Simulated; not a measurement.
AsRu:

```
CELL_PARAMETERS angstrom
5.73150 0.00000 0.00000
0.00000 3.34278 0.00000
0.00000 0.00000 6.36869
ATOMIC_POSITIONS crystal
Ru 0.00543 0.75000 0.20446
Ru 0.99457 0.25000 0.79554
Ru 0.50543 0.75000 0.29554
Ru 0.49457 0.25000 0.70446
As 0.80378 0.75000 0.56990
As 0.19622 0.25000 0.43010
As 0.30378 0.75000 0.93010
As 0.69622 0.25000 0.06990
```

The cell is a database's computed one.

* Program: an electronic-structure code
* Task: relaxation of cell and atoms
* Functional: PBEsol
* Potentials or basis: built-in PAW
* Cutoff: 420 eV (not typed: the program's choice for these potentials)
* k mesh: 5 × 8 × 4
* Occupations: fermi-dirac, width 0.05 eV
* Spin: no spin polarisation

At the start: volume 15.25 Å³/atom.

**Question.** Where does the relaxation end?

**Answer.** It ends after 7 steps and the volume is 14.89 Å³/atom (-2.4 %); space group Pnma (No. 62, to 0.05 Å).

Step by step:
| step | energy change (eV) | largest force (eV/Å) | volume (Å³) |
| --- | --- | --- | --- |
| 1 | 0.0000 | 0.1449 | 122.02 |
| 2 | -0.0204 | 0.1952 | 117.57 |
| 3 | -0.0453 | 0.1022 | 119.25 |
| 4 | -0.0502 | 0.0712 | 119.26 |
| 5 | -0.0513 | 0.0206 | 119.12 |
| 6 | -0.0514 | 0.0011 | 119.12 |
| 7 | -0.0507 | 0.0011 | 119.12 |

Final structure:
```yaml
crystal:
  lattice:
    - [5.68698, 0.00000, 0.00000]
    - [0.00000, 3.30514, 0.00000]
    - [0.00000, 0.00000, 6.33752]
  atoms:
    - { symbol: Ru, position: [0.99787, 0.75000, 0.20264] }
    - { symbol: Ru, position: [0.00213, 0.25000, 0.79736] }
    - { symbol: Ru, position: [0.49787, 0.75000, 0.29736] }
    - { symbol: Ru, position: [0.50213, 0.25000, 0.70264] }
    - { symbol: As, position: [0.80447, 0.75000, 0.56820] }
    - { symbol: As, position: [0.19553, 0.25000, 0.43180] }
    - { symbol: As, position: [0.30447, 0.75000, 0.93180] }
    - { symbol: As, position: [0.69553, 0.25000, 0.06820] }
```

Caveat: the plane-wave basis is chosen anew once the cell has moved, so the energies of steps on either side of that aren't comparable; the PAW data sets come from PBE, with cores solved anew for the run's functional, which leaves a small shift of forces and pressure.

Run time: the PBEsol cell relaxation behind this (8 atoms in its input) took 51 s (wall time) on 4 threads of Arm Neoverse V1, with a peak memory of 0.73 GiB. The command was `dft run input.yaml --threads 4 --pin off --max-ram 11264MiB --backend cpu --events-out ev --progress --plain --runs-dir out`. The host was shared, and the program was a development build.
